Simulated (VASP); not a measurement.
# Sr3SnO (Pm-3m) in VASP: a series of runs, part 2 of 2

VASP 6.6.1.

### Step 3. Relaxation of cell and atoms, PBE+D3(BJ)

The input, INCAR:

```
ALGO = Normal ; EDIFF = 1E-7
EDIFFG = -0.005 ; ENCUT = 600
GGA = PE ; IBRION = 2
ISIF = 3 ; ISMEAR = 0
IVDW = 12 ; LASPH = True
LCHARG = False ; LREAL = False
LWAVE = False ; NELM = 80
NSW = 90 ; PREC = Accurate
SIGMA = 0.03
```

The input, KPOINTS:

```
k-points
0
Gamma
  8 8 8
```

The input, POSCAR:

```
Sr3SnO                                  
1.0
    5.1166224751     -0.0000000000     -0.0000000000
   -0.0000000000      5.1166224751     -0.0000000000
    0.0000000000      0.0000000000      5.1166224751
  Sr              Sn              O             
     3     1     1
Direct
     0.0000000000000000    0.5000000000000000    0.5000000000000000
     0.5000000000000000    0.0000000000000000    0.5000000000000000
     0.5000000000000000    0.5000000000000000    0.0000000000000000
     0.0000000000000000    0.0000000000000000    0.0000000000000000
     0.5000000000000000    0.5000000000000000    0.5000000000000000
```

Potentials or basis: VASP PAW PBE potentials, release 64 (Sr_sv, Sn_d, O).

The run is started by

```console
cat potpaw_PBE.64/Sr_sv/POTCAR potpaw_PBE.64/Sn_d/POTCAR potpaw_PBE.64/O/POTCAR > POTCAR
mpirun -np 1 vasp_std > vasp.out
```

OUTCAR:

```text
EDIFF = 1E-7
   EDIFFG = -0.005
   ENCUT = 600
   GGA = PE
   IBRION = 2
   ISIF = 3
   ISMEAR = 0
   IVDW = 12
   LASPH = True
   LREAL = False
   NELM = 80
   NSW = 90
   PREC = Accurate
 IVDW          = 12

 ion  position               nearest neighbor table
   1  0.000  0.500  0.500-   5 2.56   5 2.56   4 3.62   2 3.62   3 3.62   4 3.62   2 3.62   4 3.62
                             4 3.62   2 3.62   3 3.62   3 3.62   3 3.62   2 3.62
   2  0.500  0.000  0.500-   5 2.56   5 2.56   4 3.62   1 3.62   3 3.62   4 3.62   1 3.62   3 3.62
                             3 3.62   3 3.62   1 3.62   4 3.62   4 3.62   1 3.62
   3  0.500  0.500  0.000-   5 2.56   5 2.56   4 3.62   1 3.62   1 3.62   2 3.62   2 3.62   2 3.62
                             4 3.62   2 3.62   1 3.62   4 3.62   1 3.62   4 3.62
   4  0.000  0.000  0.000-   1 3.62   2 3.62   3 3.62   1 3.62   2 3.62   1 3.62   3 3.62   1 3.62
                             2 3.62   3 3.62   2 3.62   3 3.62
   5  0.500  0.500  0.500-   1 2.56   2 2.56   3 2.56   3 2.56   2 2.56   1 2.56

  LATTYP: Found a simple cubic cell.
 ALAT       =     5.1166224751

  Lattice vectors:

 A1 = (   5.1166224751,   0.0000000000,   0.0000000000)
 A2 = (   0.0000000000,   5.1166224751,   0.0000000000)
 A3 = (   0.0000000000,   0.0000000000,   5.1166224751)

Analysis of symmetry for initial positions (statically):
=====================================================================
 Subroutine PRICEL returns:
 Original cell was already a primitive cell.

 Routine SETGRP: Setting up the symmetry group for a
 simple cubic supercell.

 Subroutine GETGRP returns: Found 48 space group operations
 (whereof 48 operations were pure point group operations)
 out of a pool of 48 trial point group operations.

The static configuration has the point symmetry O_h .

Analysis of symmetry for dynamics (positions and initial velocities):
=====================================================================
 Subroutine PRICEL returns:
 Original cell was already a primitive cell.

 Routine SETGRP: Setting up the symmetry group for a
 simple cubic supercell.

 Subroutine GETGRP returns: Found 48 space group operations
 (whereof 48 operations were pure point group operations)
 out of a pool of 48 trial point group operations.

The dynamic configuration has the point symmetry O_h .

 Subroutine INISYM returns: Found 48 space group operations
 (whereof 48 operations are pure point group operations),
 and found     1 'primitive' translations

----------------------------------------------------------------------------------------

                                     Primitive cell

  volume of cell :     133.9523

  direct lattice vectors                    reciprocal lattice vectors
     5.116622475  0.000000000  0.000000000     0.195441427  0.000000000  0.000000000
     0.000000000  5.116622475  0.000000000     0.000000000  0.195441427  0.000000000
     0.000000000  0.000000000  5.116622475     0.000000000  0.000000000  0.195441427

  length of vectors
     5.116622475  5.116622475  5.116622475     0.195441427  0.195441427  0.195441427

  position of ions in fractional coordinates (direct lattice)
     0.000000000  0.500000000  0.500000000
     0.500000000  0.000000000  0.500000000
     0.500000000  0.500000000  0.000000000
     0.000000000  0.000000000  0.000000000
     0.500000000  0.500000000  0.500000000
[... 59 lines left out ...]
  0.375000  0.375000  0.125000     24.000000
  0.500000  0.375000  0.125000     24.000000
 [... further k-points ...]
   k-points           NKPTS =     35   k-points in BZ     NKDIM =     35   number of bands    NBANDS=     30
   number of dos      NEDOS =    301   number of ions     NIONS =      5
   total plane-waves  NPLWV =  74088
   dimension x,y,z NGX =    42 NGY =   42 NGZ =   42
   dimension x,y,z NGXF=    84 NGYF=   84 NGZF=   84
   ions per type =               3   1   1
   NGX,Y,Z   is equivalent  to a cutoff of  13.65, 13.65, 13.65 a.u.
   NGXF,Y,Z  is equivalent  to a cutoff of  27.29, 27.29, 27.29 a.u.
 SYSTEM =  unknown system
   PREC   = accura    normal or accurate (medium, high low for compatibility)
   ISTART =      0    job   : 0-new  1-cont  2-samecut
   ICHARG =      2    charge: 1-file 2-atom 10-const
   ISPIN  =      1    spin polarized calculation?
   LNONCOLLINEAR =      F non collinear calculations
   LSORBIT =      F    spin-orbit coupling
   LASPH  =      T    aspherical Exc in radial PAW
   ENCUT  =  600.0 eV  44.10 Ry    6.64 a.u.  10.22 10.22 10.22*2*pi/ulx,y,z
   NELM   =     80;   NELMIN=  2; NELMDL= -5     # of ELM steps
   EDIFF  = 0.1E-06   stopping-criterion for ELM
   LREAL  =      F    real-space projection
   EDIFFG = -.5E-02   stopping-criterion for IOM
   NSW    =     90    number of steps for IOM
   IBRION =      2    ionic relax: 0-MD 1-quasi-New 2-CG
   NFREE  =      1    steps in history (QN), initial steepest desc. (CG)
   ISIF   =      3    stress and relaxation
   ISYM   =      2    0-nonsym 1-usesym 2-fastsym
   POTIM  = 0.5000    time-step for ionic-motion
   TEBEG  =    0.0;   TEEND  =   0.0 temperature during run
   PSTRESS=    0.0 pullay stress
   NELECT =      50.0000    total number of electrons
   NUPDOWN=      -1.0000    fix difference up-down
   EMIN   =  10.00;   EMAX   =-10.00  energy-range for DOS
   EFERMI =   0.00;   METHOD = LEGACY
   ISMEAR =     0;   SIGMA  =   0.03  broadening in eV -4-tet -1-fermi 0-gaus
   EFERMI_NEDOS =   21; number of points for ismear=-14 and -15
   IALGO  =     38    algorithm
   IMIX   =      4    mixing-type and parameters
     AMIX     =   0.40;   BMIX     =  1.00
     AMIX_MAG =   1.60;   BMIX_MAG =  1.00
  volume/ion in A,a.u.               =      26.79       180.79
  Fermi-wavevector in a.u.,A,eV,Ry     =   1.178731  2.227479 18.904034  1.389407
  Thomas-Fermi vector in A             =   2.315055
   LORBIT       =      0    0 simple, 1 ext, 2 COOP (PROOUT), +10 PAW based schemes
   GGA     = PE    functional components
   LHFCALC =     F    Hartree Fock is set to
   AEXX    =    0.0000 exact exchange contribution
   IVDW    =    12    specifies the selected vdW correction
   LEPSILON=     F    determine dielectric tensor
   LRPA    =     F    only Hartree local field effects (RPA)
 conjugate gradient relaxation of ions
 non-spin polarized calculation
 Gauss-broadening in eV      SIGMA  =   0.03
  energy-cutoff  :      600.00
  volume of cell :      133.95
 maximum number of plane-waves:      4504
 NGX is ok and might be reduce to    42
   NGX = 21   NGY = 21   NGZ = 21

 number of electron      49.9999987 magnetization

 Free energy of the ion-electron system (eV)
  ---------------------------------------------------
  ext. energy  EPLUGINS =         0.00000000
  ---------------------------------------------------
  free energy    TOTEN  =       -21.23738648 eV

  energy without entropy =      -21.23726226  energy(sigma->0) =      -21.23732437

 E-fermi :   4.3953     XC(G=0):  -9.3554

 val. band max:        4.2839179926   @ k =   0.0000   0.0000   0.0000
 cond. band min:       4.4157753493   @ k =   0.1250   0.0000   0.0000
 fundamental gap:      0.1318573567
 Fermi energy:         4.3952532407

 k-point     1 :       0.0000    0.0000    0.0000
  band No.  band energies     occupation
      1     -31.4808      2.00000
      2     -31.3527      2.00000
      3     -31.3527      2.00000
      4     -16.0041      2.00000
      5     -16.0041      2.00000
      6     -16.0041      2.00000
[... 781 lines left out ...]
     29       6.7102      0.00000
     30       6.8589      0.00000

 [... further k-points ...]

------------------------ aborting loop because EDIFF is reached ----------------------------------------

 Edisp (eV)   -1.42942

 E8    (eV) :    -0.7338

  FORCE on cell =-STRESS in cart. coord.  units (eV):
  Direction    XX          YY          ZZ          XY          YZ          ZX
  --------------------------------------------------------------------------------------
  -------------------------------------------------------------------------------------
  Total       0.01017     0.01017     0.01017     0.00000     0.00000     0.00000
  in kB       0.12169     0.12169     0.12169     0.00000     0.00000     0.00000
  external pressure =        0.12 kB  Pullay stress =        0.00 kB

 VOLUME and BASIS-vectors are now :
 -----------------------------------------------------------------------------
  energy-cutoff  :      600.00
  volume of cell :      133.95
      direct lattice vectors                 reciprocal lattice vectors
     5.116622475  0.000000000  0.000000000     0.195441427  0.000000000  0.000000000
     0.000000000  5.116622475  0.000000000     0.000000000  0.195441427  0.000000000
     0.000000000  0.000000000  5.116622475     0.000000000  0.000000000  0.195441427

 POSITION                                       TOTAL-FORCE (eV/Angst)
 -----------------------------------------------------------------------------------
      0.00000      2.55831      2.55831         0.000000      0.000000      0.000000
      2.55831      0.00000      2.55831         0.000000      0.000000      0.000000
      2.55831      2.55831      0.00000         0.000000      0.000000      0.000000
      0.00000      0.00000      0.00000         0.000000      0.000000      0.000000
      2.55831      2.55831      2.55831         0.000000      0.000000      0.000000
 -----------------------------------------------------------------------------------
    total drift:                                0.000000     -0.000000     -0.000000

  FREE ENERGIE OF THE ION-ELECTRON SYSTEM (eV)
  ---------------------------------------------------
  free  energy   TOTEN  =       -22.6668031822 eV

  energy  without entropy=      -22.6666789601  energy(sigma->0) =      -22.66674107

 reached required accuracy - stopping structural energy minimisation
```

Wall time 2.1 min (1 thread of Intel Xeon Platinum 8488C (Sapphire Rapids), shared host); peak memory 0.38 GiB.

What came out:

```
Free energy                : -22.6668 eV
Pressure after relaxing    : 0.0 GPa
Band gap on the k mesh     : none (metal or under the smearing width)
Dispersion energy per atom : -0.286 eV
```

Final structure:
```
Sr Sn O
1.0
     5.11662    0.00000    0.00000
     0.00000    5.11662    0.00000
     0.00000    0.00000    5.11662
Sr Sn O
3 1 1
Direct
  0.00000 0.50000 0.50000
  0.50000 0.00000 0.50000
  0.50000 0.50000 0.00000
  0.00000 0.00000 0.00000
  0.50000 0.50000 0.50000
```

Levels at points of the mesh, in eV from the Fermi level:
```csv
k point,band 23,band 24,band 25,band 26,band 27,band 28
"(0.00, 0.00, 0.00)",-0.11,-0.11,0.16,0.16,0.16,0.65
"(0.50, 0.00, 0.00)",-2.85,-0.79,-0.79,1.17,1.18,2.35
"(0.50, 0.50, 0.00)",-1.93,-1.93,-1.09,1.71,2.31,2.31
"(0.50, 0.50, 0.50)",-1.00,-1.00,-1.00,0.94,0.94,0.94
```

Caveat: the relaxation stopped at its first step, so nothing moved; pairwise dispersion overbinds metals, which lowers pressure and volume.

### Step 4. Relaxation of cell and atoms, PBE

The input, INCAR:

```
SYSTEM = Sr3SnO
PREC = Accurate ; ENCUT = 300
EDIFF = 1E-6 ; ISMEAR = 0
SIGMA = 0.03 ; LREAL = .False.
LASPH = .True. ; NELM = 80
ALGO = Normal ; ISIF = 3
LWAVE = .False. ; LCHARG = .False.
GGA = PE ; IBRION = 2
NSW = 90 ; EDIFFG = -0.01
```

The input, KPOINTS:

```
Automatic mesh
0
Gamma
  4 4 4
  0 0 0
```

The input, POSCAR:

```
Sr3SnO
1.0
    5.1200000000      0.0000000000      0.0000000000
    0.0000000000      5.1200000000      0.0000000000
    0.0000000000      0.0000000000      5.1200000000
Sr Sn O
3 1 1
Direct
    0.0000000000      0.5000000000      0.5000000000
    0.5000000000      0.0000000000      0.5000000000
    0.5000000000      0.5000000000      0.0000000000
    0.0000000000      0.0000000000      0.0000000000
    0.5000000000      0.5000000000      0.5000000000
```

Potentials or basis: VASP PAW PBE potentials, release 64 (Sr_sv, Sn_d, O_s).

The run is started by

```console
cat potpaw_PBE.64/Sr_sv/POTCAR potpaw_PBE.64/Sn_d/POTCAR potpaw_PBE.64/O_s/POTCAR > POTCAR
mpirun -np 1 vasp_std > vasp.out
```

It took 52 s on 1 thread of Intel Xeon Platinum 8259CL at 2.50GHz (Skylake/Cascade Lake), shared host; peak memory 0.17 GiB.

These settings aren't checked as converged: the numbers below hold their error.

What came out:

| Item | Value |
| --- | --- |
| Free energy | -21.2165 eV |
| Relaxed volume | 27.50 Å³/atom |
| Relaxed cell | a = 5.162 Å, b = 5.162 Å, c = 5.162 Å, α = 90.00°, β = 90.00°, γ = 90.00° |
| Space group after relaxing (to 0.05 Å) | Pm-3m (No. 221) |
| Energy gained by relaxing | 2.5 meV/atom |
| Ionic steps | 3 |
| Band gap on the k mesh | none (metal or under the smearing width) |

Caveat: the cutoff is under 1.25 times the usual one of these potentials, so pressure, stress and relaxed cells hold a basis-set (Pulay) error.

### Step 5. Relaxation of cell and atoms, PBE

This run uses another cell than the first one, of 27.50 Å³/atom, 1.025 times its volume.

The input, INCAR:

```
SYSTEM = Sr3SnO
PREC = Accurate ; ENCUT = 300
EDIFF = 1E-7 ; ISMEAR = 0
SIGMA = 0.03 ; LREAL = .False.
LASPH = .True. ; NELM = 80
ALGO = Normal ; ISIF = 3
LWAVE = .False. ; LCHARG = .False.
GGA = PE ; IBRION = 2
NSW = 90 ; EDIFFG = -0.005
```

KPOINTS is that of step 4.

The input, POSCAR:

```
Sr3SnO                                  
1.0
    5.1615919289     -0.0000000000      0.0000000000
   -0.0000000000      5.1615919289      0.0000000000
   -0.0000000000     -0.0000000000      5.1615919289
  Sr              Sn              O             
     3     1     1
Direct
     0.0000000000000000    0.5000000000000000    0.5000000000000000
     0.5000000000000000    0.0000000000000000    0.5000000000000000
     0.5000000000000000    0.5000000000000000    0.0000000000000000
     0.0000000000000000    0.0000000000000000    0.0000000000000000
     0.5000000000000000    0.5000000000000000    0.5000000000000000
```

The run is started by

```console
cat potpaw_PBE.64/Sr_sv/POTCAR potpaw_PBE.64/Sn_d/POTCAR potpaw_PBE.64/O_s/POTCAR > POTCAR
mpirun -np 1 vasp_std > vasp.out
```

Wall time 41 s (1 thread of Intel Xeon Platinum 8259CL at 2.50GHz (Skylake/Cascade Lake), shared host); peak memory 0.17 GiB.

These settings aren't checked as converged: the numbers below hold their error.

What came out:

```yaml
Free_energy: -21.2265 eV
Relaxed_volume: 27.55 Å³/atom
Relaxed_cell: a = 5.165 Å, b = 5.165 Å, c = 5.165 Å, α = 90.00°, β = 90.00°, γ = 90.00°
Space_group_after_relaxing_to_0.05_Å: Pm-3m (No. 221)
Energy_gained_by_relaxing: 0.0 meV/atom
Ionic_steps: 2
Band_gap_on_the_k_mesh: none (metal or under the smearing width)
```

Caveat: the cutoff is under 1.25 times the usual one of these potentials, so pressure, stress and relaxed cells hold a basis-set (Pulay) error.
